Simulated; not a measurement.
# K2Te: a single-point run

The task is a single-point run on K2Te. The structure is shown as the input types it.

Program: an electronic-structure code. Level of theory: density functional or hybrid calculation with the settings of its input, plane waves (as first typed). These are calculated values, not measurements.

## (1) The structure to begin with

Symmetry: Fm-3m, No. 225, cubic system. Conventional cell: a = 8.182 Å, b = 8.182 Å, c = 8.182 Å, α = 90.00°, β = 90.00°, γ = 90.00°. Around K (site symmetry -43m) lie 4 Te at 3.54 Å. Around Te (site symmetry m-3m) lie 8 K at 3.54 Å.

Structure file:

```xyz
3
Lattice="0.0000 4.0909 4.0909 4.0909 0.0000 4.0909 4.0909 4.0909 0.0000" Properties=species:S:1:pos:R:3 pbc="T T T"
K     2.0454    2.0454    2.0454
K     6.1363    6.1363    6.1363
Te    0.0000    0.0000    0.0000
```

## (2) The run

Input file input.yaml:

```yaml
crystal:
  lattice:
    - [0.0, 4.0908710081, 4.0908710081]
    - [4.0908710081, 0.0, 4.0908710081]
    - [4.0908710081, 4.0908710081, 0.0]
  atoms:
    - { symbol: K, position: [0.25, 0.25, 0.25] }
    - { symbol: K, position: [0.75, 0.75, 0.75] }
    - { symbol: Te, position: [0.0, 0.0, 0.0] }
kpoints:
  mp_grid: { grid: [2, 2, 2] }
hamiltonian:
  xc: hse06
scf:
  occupations: { method: fixed }
  n_extra_bands: 4
  exx: { max_outer_iter: 2 }
output:
  forces: true
  stress: true
  eigenvalues: true
```

Run with:

```
dft run input.yaml --threads 4 --pin off --max-ram 3686MiB --backend cpu --events-out ev --progress --plain --runs-dir out
```

**Question.** How will this run end, and is anything wrong with its input?

The program finished normally, with warnings (stress exchange threshold loose, stress scf threshold loose). Its log warns: «output.stress: scf.convergence.dr2_threshold = 1e-7 eV (the SCF's general default) is looser than the 3e-10 eV advised for a printed stress (1e-10 eV for each atom of the ...»

In the input, scf.exx.max_outer_iter is 2. The risk: too low a cap on iterations. It still converged here, which does not make the setting sound.

The test: delete scf.exx.max_outer_iter (the default then holds).

Timing: of two timed runs behind this (inputs of 3 atoms), the shorter needed 4.5 s of wall time and the longer 4.9 s, on 4 threads of Intel Xeon 6975P-C (Granite Rapids). Among them: HSE06 single point, 4.5 s. The hosts were shared, and the program was a development build.
